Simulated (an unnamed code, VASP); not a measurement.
Two plane-wave programs on MgSe

INCAR

```
SYSTEM = MgSe
PREC = Accurate
ENCUT = 520
EDIFF = 1E-6
ISMEAR = 0
SIGMA = 0.02
LREAL = .FALSE.
LASPH = .TRUE.
NELM = 60
ALGO = Normal
ISIF = 2
LWAVE = .FALSE.
LCHARG = .FALSE.
GGA = PS
NBANDS = 11
```

File KPOINTS:

```
Automatic mesh
0
G
  8 8 8
  0 0 0
```

POSCAR

```
MgSe
1.0
    0.0000000000      2.9562503729      2.9562503729
    2.9562503729      0.0000000000      2.9562503729
    2.9562503729      2.9562503729      0.0000000000
Mg Se
1 1
Direct
    0.0000000000      0.0000000000      0.0000000000
    0.2500000000      0.2500000000      0.2500000000
```

Input for the unnamed code:

```yaml
crystal:
  lattice:
    - [0.0, 2.9562503729, 2.9562503729]
    - [2.9562503729, 0.0, 2.9562503729]
    - [2.9562503729, 2.9562503729, 0.0]
  atoms:
    - { symbol: Mg, position: [0.0, 0.0, 0.0] }
    - { symbol: Se, position: [0.25, 0.25, 0.25] }
basis:
  ecutwfc: 420
kpoints:
  mp_grid: { grid: [8, 8, 8] }
hamiltonian:
  xc: pbesol
scf:
  occupations: { method: gaussian, width: 0.02 }
output:
  forces: true
  stress: true
  eigenvalues: true
  populations: true
```

Alike in both runs: task single point; functional PBEsol; k mesh 8 × 8 × 8; occupations gaussian, width 0.02 eV; no spin polarisation.

|  | VASP | unnamed code |
| --- | --- | --- |
| version | VASP 6.6.1 | unnamed code |
| potentials or method | VASP PAW PBE potentials, release 64 (Mg, Se) | scalar-relativistic, plane waves, PAW |
| plane-wave cutoff (eV) | 520 | 420 |
| valence electrons in the cell | 8 | 26 |

```tsv
	VASP	unnamed code	unnamed code less VASP
gap on the k mesh at the Fermi level (eV)	2.57	2.57	-0.003
least direct gap on the mesh (eV)	2.57	2.57	-0.003
pressure (GPa)	0.6	0.6	0.00
```

The two sets of potentials don't hold the same shells in valence.

Caveats: the PAW data sets were made with another functional, which shifts forces and pressure a little (VASP).
